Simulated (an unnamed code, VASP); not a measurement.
# Si71N (N_Si) in two plane-wave programs, part 2 of 2

Wanted: the spread between two codes on one cell, functional and k mesh. Of the first pair: The structure shown is the start of the unnamed-code relaxation below; VASP solves that cell, so the two are compared at the walk's first step.

VASP 6.6.1 and the unnamed code.

So far. Step 3 (VASP: single point, PBEsol, start cell, pair 1): The run ends at a pressure of -2.69 GPa, with forces up to 2.2 eV/Å.

## (5) the unnamed code: relaxation, PBEsol

Level of this step: the unnamed code beside VASP: Kohn-Sham DFT, plane waves, PBEsol (unnamed code).

The two programs are compared at the cell with which this relaxation starts, whose forces are those of its first step.

The structure compared here is the start of the unnamed-code relaxation; VASP solves that cell, so the two are compared at the walk's first step.

Contents of input.yaml:

```yaml
crystal:
  lattice:
    - [0.0, 2.71686156, 2.71686156]
    - [2.71686156, 0.0, 2.71686156]
    - [2.71686156, 2.71686156, 0.0]
  atoms:
    - { symbol: Si, position: [0.75, 0.75, 0.75] }
    - { symbol: Si, position: [0.5, 0.5, 0.5] }
  supercell: [3, 3, 4]
  defects: [{ substitution: { at: 34, symbol: "N" } }]
basis:
  ecutwfc: 420
  xc_grid: 2
hamiltonian:
  xc: pbesol
kpoints:
  mp_grid: { grid: [1, 1, 1], shift: [0.25, 0.25, 0.25] }
magnetization:
  spin_polarized: true
  initial_magnetization: 1
  spin_locking: { lock_magnetization: hard }
scf:
  occupations: { method: fixed }
  max_iter: 60
output:
  forces: true
  charged_corrections: { epsilon: 13.29, static_epsilon: 13.29 }
relax:
  f_tol: 0.02
  max_steps: 80
  random_displacement: { amplitude: 0.05, seed: 9384 }
checkpoint:
  write: "../q0_M1.relax.run"
  compress: false
  write_wavefunctions: true
  write_every: 100000
```

Launch:

```console
> dft run input.yaml --threads 4 --pin off --max-ram 6594MiB --backend cpu --events-out ev --progress --plain --runs-dir out
```

Numbers of over 12 decimals in the logs are rounded to 6 here.

The program printed:

```text
[...]
Crystal: 72 atoms, lattice volume = 1443.893 Å³
Basis set: ecut = 420 eV, 28153 PW (Γ), exchange–correlation on 160×160×216 points (8 copies of the dense FFT grid, shifted against one another)
Bands: 217, of which v1, the nominal top of the filled ones, is band 145 counted from 1 (144 counted from 0)
Symmetry: 1 space group operations
k-points: 1
[...]
Starting moments: Σ|m| = 1 μB on 72 of 72 sites
[...]
- { symbol: Si, position: [0.167388, 0.165688, 0.375030] }
    - { symbol: Si, position: [0.251506, 0.249836, 0.686734] }
    - { symbol: Si, position: [0.167336, 0.165586, 0.624954] }
    - { symbol: Si, position: [0.252238, 0.250574, 0.935679] }
    - { symbol: Si, position: [0.168037, 0.166358, 0.873913] }
[...]
- { symbol: N, position: [0.584574, 0.583040, 0.438147] }
[...]
- { symbol: Si, position: [0.917741, 0.916030, 0.686902] }
    - { symbol: Si, position: [0.834272, 0.832591, 0.624345] }
    - { symbol: Si, position: [0.917074, 0.915373, 0.938009] }
    - { symbol: Si, position: [0.834730, 0.833039, 0.873501] }
```

The job ended after 2.9 min (4 threads of Arm Neoverse V2, shared host).

## (6) VASP: single point, PBEsol, start cell, pair 2

The same cell, functional and mesh now go to VASP, with its own data sets.

Contents of INCAR:

```
SYSTEM = Si71N
PREC = Accurate
ENCUT = 520
EDIFF = 1E-06
NELM = 200
ISMEAR = 0
SIGMA = 0.01
LREAL = Auto
ALGO = Normal
GGA = PS
NBANDS = 200
ISPIN = 2
MAGMOM = -0 0 0 0.01 0 0 0 0 0 0 0.01 0.02 0 -0 0 0 0 0 0.01 0 0 0 0 0 0 0 0.01 0.02 0 -0 0 0 0 0.01 0.02 0.01 0.01 0.01 0.01 0 0 0.01 0.03 0 0 0 0 0 0 0.01 0 0 0 0 0 0 0 0.01 0.03 0 0 0 0 -0 0 -0 -0 0 0 0 -0 0.07
LORBIT = 11
LWAVE = .FALSE.
LCHARG = .FALSE.
ISIF = 2
ISYM = 0
NUPDOWN = 1
LASPH = .TRUE.
GGA_COMPAT = .FALSE.
NCORE = 2
```

Contents of POSCAR:

```
Si71N
1.0
    0.0000000000      8.1505846807      8.1505846807
    8.1505846807      0.0000000000      8.1505846807
   10.8674462410     10.8674462410      0.0000000000
Si N
71 1
Direct
    0.2549725672      0.2465791816      0.1869205014
    0.1652431761      0.1628348826      0.1255562227
    0.2466666600      0.2521362062      0.4355047538
    0.1712751974      0.1628385020      0.3753425515
    0.2498947106      0.2452821581      0.6903332056
    0.1640006886      0.1641027671      0.6286611729
    0.2531971731      0.2522246048      0.9339890693
    0.1648207525      0.1659307342      0.8730465548
    0.2525880757      0.5803187974      0.1851863313
    0.1655552396      0.5047290668      0.1250947987
    0.2526115709      0.5798354578      0.4355708687
    0.1701922689      0.4991887894      0.3764043004
    0.2518953033      0.5872232714      0.6845485899
    0.1716122284      0.4999475694      0.6237460807
    0.2452735697      0.5835259906      0.9403833958
    0.1699124731      0.5018129570      0.8748630349
    0.2505567490      0.9211947724      0.1866393406
    0.1654253103      0.8314262431      0.1289616685
    0.2479166316      0.9145261097      0.4414431315
    0.1644204131      0.8328340562      0.3731949908
    0.2512094629      0.9123561427      0.6905588336
    0.1713850668      0.8295117178      0.6249826638
    0.2536449324      0.9184458285      0.9368150782
    0.1656796479      0.8300679356      0.8744110428
    0.5859019551      0.2467385567      0.1853787408
    0.5049017538      0.1655993469      0.1247615557
    0.5808494955      0.2552238988      0.4368161475
    0.4999752361      0.1636131090      0.3787290416
    0.5791425628      0.2543878238      0.6869526045
    0.5034808742      0.1622858423      0.6266277605
    0.5875921406      0.2461573714      0.9384865840
    0.5018066998      0.1662675812      0.8714155828
    0.5851562418      0.5823271196      0.1841489211
    0.4973311926      0.4975911740      0.1250810880
    0.4968698147      0.5042667074      0.3761633975
    0.5813433251      0.5848293327      0.6906528759
    0.5001825218      0.5011163199      0.6276731303
    0.5852602834      0.5849219028      0.9388448099
    0.5043827113      0.4982695302      0.8721750069
    0.5815153373      0.9139756584      0.1870094367
    0.5041246930      0.8300035231      0.1263119200
    0.5824237998      0.9136081388      0.4366414514
    0.4989899693      0.8382310310      0.3747360612
    0.5809564817      0.9129945018      0.6900069100
    0.5026729567      0.8329026402      0.6213635062
    0.5857085948      0.9114145538      0.9383048486
    0.4995545301      0.8308166549      0.8733698138
    0.9198133378      0.2459457301      0.1895898498
    0.8281845738      0.1674046162      0.1261648293
    0.9174349194      0.2488661954      0.4344688619
    0.8386004523      0.1647987295      0.3733065626
    0.9204079577      0.2511191626      0.6874015141
    0.8365643407      0.1677698660      0.6255343113
    0.9181126009      0.2524128735      0.9385558736
    0.8352778073      0.1661596748      0.8714347686
    0.9178816972      0.5871034640      0.1839946070
    0.8336711127      0.4950612941      0.1275711855
    0.9176887049      0.5831295160      0.4340018248
    0.8335979891      0.5047815784      0.3738514008
    0.9207936355      0.5828487999      0.6841688779
    0.8358753718      0.4950742993      0.6248243469
    0.9135737854      0.5822939931      0.9413274539
    0.8378200175      0.4959017246      0.8744330351
    0.9155264674      0.9189911268      0.1841401334
    0.8342518072      0.8342348759      0.1212106295
    0.9183493937      0.9180330974      0.4335361221
    0.8306678926      0.8327960835      0.3735435087
    0.9214510117      0.9137145115      0.6857069577
    0.8346136831      0.8282229759      0.6255905343
    0.9217330774      0.9135410270      0.9364763602
    0.8379997592      0.8340915733      0.8733656270
    0.5794553624      0.5870623013      0.4359935991
```

Contents of KPOINTS:

```
Points of the shifted mesh
1
Reciprocal
 0.2500000000  0.2500000000  0.2500000000 1
```

The projector-augmented-wave data sets are Si and N (PBE family, release 64).

Launch:

```console
> mpirun -np 8 vasp_std
```

The program printed:

```text
[banner, memory and clock lines left out]
running    8 mpi-ranks, on    1 nodes
[...]
[... a notice as in an earlier step ...]

 LDA part: xc-table for (Slater+PW92), standard interpolation
 POSCAR, INCAR and KPOINTS ok, starting setup
[...]
entering main loop
       N       E                     dE             d eps       ncg     rms          rms(c)
DAV:   1     0.718145053464E+03    0.71815E+03   -0.10948E+05   800   0.120E+03
DAV:   2    -0.337462576695E+03   -0.10556E+04   -0.98954E+03   960   0.178E+02
DAV:   3    -0.415789657759E+03   -0.78327E+02   -0.76673E+02   976   0.425E+01
DAV:   4    -0.418087908002E+03   -0.22983E+01   -0.22688E+01   992   0.835E+00
[...]
DAV:  17    -0.409345066646E+03    0.96659E-05   -0.93080E-06   944   0.654E-03    0.108E-02
DAV:  18    -0.409345066831E+03   -0.18538E-06   -0.19234E-05   952   0.710E-03    0.387E-03
DAV:  19    -0.409345066766E+03    0.65480E-07   -0.11778E-06   576   0.257E-03
   1 F= -.40934507E+03 E0= -.40934507E+03  d E =-.527521E-15  mag=     1.0000
```

Hardware: 8 MPI ranks of Intel Xeon Platinum 8488C (Sapphire Rapids), shared host.

Parts of OUTCAR (step 6):

```text
  FREE ENERGIE OF THE ION-ELECTRON SYSTEM (eV)
  ---------------------------------------------------
  free  energy   TOTEN  =      -409.3450667656 eV

  energy  without entropy=     -409.3450667656  energy(sigma->0) =     -409.34506677

 magnetization (x)
# of ion       s       p       d       tot
------------------------------------------
    1        0.000  -0.000   0.000  -0.000
    2        0.000   0.001   0.000   0.001
    3       -0.000  -0.000   0.000  -0.000
    4        0.003   0.003   0.000   0.006
    5        0.000   0.000   0.000   0.000
    6        0.000   0.001   0.000   0.001
    7        0.000   0.001   0.000   0.001
    8        0.000   0.001   0.000   0.001
    9        0.000  -0.000   0.000  -0.000
   10        0.001   0.002   0.000   0.003
   11        0.000   0.003   0.000   0.003
   12        0.005   0.007   0.000   0.012
   13       -0.001  -0.001   0.000  -0.001
[...]
--------------------------------------------------
tot          0.107   0.223   0.000   0.330

[... 1 part as in an earlier step ...]
```

The run ends at a pressure of -0.47 GPa, with forces up to 2.5 eV/Å.

## (7) Side by side

Forces on 9 of the 72 atoms, those with the largest forces and the largest differences (eV/Å; atoms numbered as in POSCAR):

```csv
atom,"unnamed code x, y, z","VASP x, y, z"
Si2,"0.090, -0.242, 1.180","0.089, -0.246, 1.183"
Si11,"1.040, 0.259, 0.355","1.047, 0.258, 0.354"
Si12,"-0.708, -0.974, -0.295","-0.706, -0.976, -0.294"
Si25,"1.179, 0.328, -0.309","1.184, 0.329, -0.311"
Si35,"0.534, 1.144, 1.686","0.537, 1.145, 1.690"
Si37,"-1.091, -1.426, 1.112","-1.094, -1.426, 1.117"
Si39,"0.987, 0.414, -0.675","0.989, 0.417, -0.676"
Si43,"-1.600, 0.426, -1.820","-1.602, 0.424, -1.821"
Si59,"0.053, -1.370, -1.642","0.054, -1.374, -1.645"
```

The forces differ by 1.8 meV/Å r.m.s., which is 0.3 % of the r.m.s. force of 0.545 eV/Å (both taken over all components). Moments aren't recorded for both runs of this pair, so they may hold unlike magnetic states.

## (8) the unnamed code: relaxation, PBEsol

This run makes the geometry at which the two programs are then compared.

The structure compared here is the end of the unnamed-code relaxation.

This is the run of step 5 again, met here at its other cell.

## (9) VASP: single point, PBEsol, relaxed atoms in a fixed cell, pair 3

The same cell, functional and mesh now go to VASP, with its own data sets.

INCAR is that of step 6.

Contents of POSCAR:

```
Si71N
1.0
    0.0000000000      8.1505846800      8.1505846800
    8.1505846800      0.0000000000      8.1505846800
   10.8674462400     10.8674462400      0.0000000000
Si N
71 1
Direct
    0.2500788358      0.2483224460      0.1887864873
    0.1682566329      0.1665444105      0.1233905592
    0.2509503036      0.2492401000      0.4375602601
    0.1673875276      0.1656882100      0.3750302218
    0.2515061233      0.2498359100      0.6867336226
    0.1673364115      0.1655861919      0.6249538581
    0.2522382711      0.2505735087      0.9356790961
    0.1680369756      0.1663581707      0.8739134162
    0.2501431555      0.5824310510      0.1885166436
    0.1613693660      0.4982857068      0.1301554128
    0.2582070982      0.5835008393      0.4368565882
    0.1673649770      0.4992632160      0.3752633987
    0.2617448064      0.5840461173      0.6779137268
    0.1679463315      0.5001556663      0.6237297194
    0.2474492445      0.5816276409      0.9407382670
    0.1748238746      0.5004504091      0.8683079871
    0.2513376251      0.9161593396      0.1869505046
    0.1669497570      0.8326798844      0.1247438062
    0.2567442681      0.9104062943      0.4373608264
    0.1676061756      0.8332531729      0.3743853738
    0.2508856975      0.9150600970      0.6876776763
    0.1674571012      0.8330389573      0.6235815212
    0.2505369250      0.9160699123      0.9375063714
    0.1672106558      0.8318816580      0.8750776299
    0.5841356233      0.2484371221      0.1885031268
    0.5000374558      0.1595924483      0.1301577163
    0.5851339919      0.2566699623      0.4368311387
    0.5009700951      0.1656853384      0.3752517238
    0.5857856400      0.2600843320      0.6778524951
    0.5018377738      0.1662953466      0.6237025679
    0.5833331974      0.2457582399      0.9407310281
    0.5021219025      0.1732053063      0.8682709786
    0.5869887682      0.5853120984      0.1904892440
    0.5005948305      0.4989047298      0.1281746810
    0.5132575358      0.5117111450      0.3818932625
    0.5830472192      0.5813103826      0.6822278887
    0.5147410291      0.5130842524      0.5948124641
    0.5836492807      0.5819821757      0.9382997803
    0.4983809747      0.4966948304      0.8751071250
    0.5831531134      0.9059818721      0.1955443033
    0.5017443513      0.8356705103      0.1217777644
    0.5829216013      0.9093403970      0.4380300737
    0.5085642515      0.7989475476      0.3852231592
    0.5843829924      0.9158283058      0.6872815413
    0.5011706444      0.8314616141      0.6249712382
    0.5845967458      0.9205058470      0.9334907088
    0.5006758229      0.8326025068      0.8744112950
    0.9178628791      0.2496553480      0.1869582047
    0.8343985649      0.1652245341      0.1247637043
    0.9121242628      0.2550695126      0.4373837818
    0.8348812149      0.1660370108      0.3743978629
    0.9168167889      0.2491757646      0.6876906517
    0.8347779466      0.1657399276      0.6236057403
    0.9177488177      0.2488687357      0.9375242579
    0.8335985589      0.1655102780      0.8750889412
    0.9077999850      0.5813996939      0.1955455250
    0.8373538969      0.5000532223      0.1218255790
    0.9110890259      0.5812388844      0.4380805827
    0.8006907084      0.5068996305      0.3852613725
    0.9174880491      0.5826971325      0.6873463711
    0.8331950050      0.4994494099      0.6250215435
    0.9221387753      0.5829092467      0.9335588396
    0.8342612959      0.4990119159      0.8744570307
    0.9166107782      0.9148720464      0.1883184514
    0.8329906948      0.8312119030      0.1254294722
    0.9173155877      0.9157542205      0.4373457550
    0.8330929376      0.8313986642      0.3756454477
    0.9177412013      0.9160295082      0.6869018094
    0.8342716708      0.8325909322      0.6243450855
    0.9170735723      0.9153732964      0.9380089884
    0.8347301866      0.8330388629      0.8735014122
    0.5845742777      0.5830401738      0.4381472622
```

KPOINTS is that of step 6.

Launch:

```console
> mpirun -np 8 vasp_std
```

The program printed:

```text
[... set-up lines as in an earlier step ...]
 entering main loop
       N       E                     dE             d eps       ncg     rms          rms(c)
DAV:   1     0.717308356463E+03    0.71731E+03   -0.10945E+05   800   0.120E+03
DAV:   2    -0.339756512282E+03   -0.10571E+04   -0.99039E+03   960   0.178E+02
DAV:   3    -0.418912495766E+03   -0.79156E+02   -0.77602E+02   992   0.431E+01
DAV:   4    -0.421176944130E+03   -0.22644E+01   -0.22428E+01  1000   0.852E+00
[...]
DAV:  16    -0.412306480423E+03   -0.13372E-04   -0.17932E-04   968   0.212E-02    0.827E-03
DAV:  17    -0.412306481646E+03   -0.12227E-05   -0.46594E-06   928   0.382E-03    0.596E-03
DAV:  18    -0.412306480907E+03    0.73936E-06   -0.62350E-07   560   0.259E-03
   1 F= -.41230648E+03 E0= -.41230648E+03  d E =-.106451E-19  mag=     1.0000
```

Parts of OUTCAR (step 9):

```text
  FREE ENERGIE OF THE ION-ELECTRON SYSTEM (eV)
  ---------------------------------------------------
  free  energy   TOTEN  =      -412.3064809068 eV

  energy  without entropy=     -412.3064809068  energy(sigma->0) =     -412.30648091

 magnetization (x)
# of ion       s       p       d       tot
------------------------------------------
    1       -0.000  -0.000   0.000  -0.000
    2        0.000   0.001   0.000   0.002
    3       -0.000   0.000   0.000  -0.000
    4        0.005   0.007   0.000   0.012
    5        0.000   0.000   0.000   0.001
    6        0.000   0.001   0.000   0.002
    7        0.000   0.001   0.000   0.001
    8        0.000   0.001   0.000   0.001
    9       -0.000   0.000   0.000   0.000
   10        0.002   0.002   0.000   0.004
   11        0.001   0.003   0.000   0.004
   12        0.006   0.009   0.000   0.015
   13       -0.001  -0.001   0.000  -0.001
[...]
--------------------------------------------------
tot          0.137   0.186   0.000   0.323

[... 1 part as in an earlier step ...]
```

The run ends at a pressure of -1.39 GPa, with forces up to 0.014 eV/Å.

## (10) Side by side

What differs besides the data sets and the points named for the pairs above, as far as they apply: site moments are counted in spheres of each program's own size. Total energies have different zeros and are not compared.

Compared:

```csv
quantity,unnamed code,VASP,difference
"total moment, fixed by the input (μB)",1.00,1.00,0.00
moment on N72 (μB),0.07,0.07,0.00
```

The largest component of a force difference here is 4 meV/Å.

## (11) Results

| Item | Value |
| --- | --- |
| r.m.s. force difference (single point, PBEsol, start cell, pair 1) | 0.33 % of the r.m.s. force |
| r.m.s. force difference (single point, PBEsol, start cell, pair 2) | 0.32 % of the r.m.s. force |
| difference in moment on N72 (single point, PBEsol, relaxed atoms in a fixed cell, pair 3) | 0.0010 μB |

In words: The r.m.s. force difference is 0.33 % of the r.m.s. force (single point, PBEsol, start cell, pair 1), within the 3 % picked in this series as the mark of a large difference. 1 further pair of this series is not shown here. Such differences can come from data sets, numerical settings and the points named under the comparisons, not from the functional's error against experiment.

[Lines on the potential files, build, host, timing and source positions are cut from VASP's logs without a mark.]

[Logs are printed without paths, hosts, clocks, repeated set-up lines and the standing remarks that a program may print on its own settings, such as how far it seeks lower states.]

[Hosts, paths, dates, database ids (printed as entryN), source tags and the programs' standing remarks are cut or masked in the printed files.]

[VASP runs that did not converge can be left out without a line of their own.]
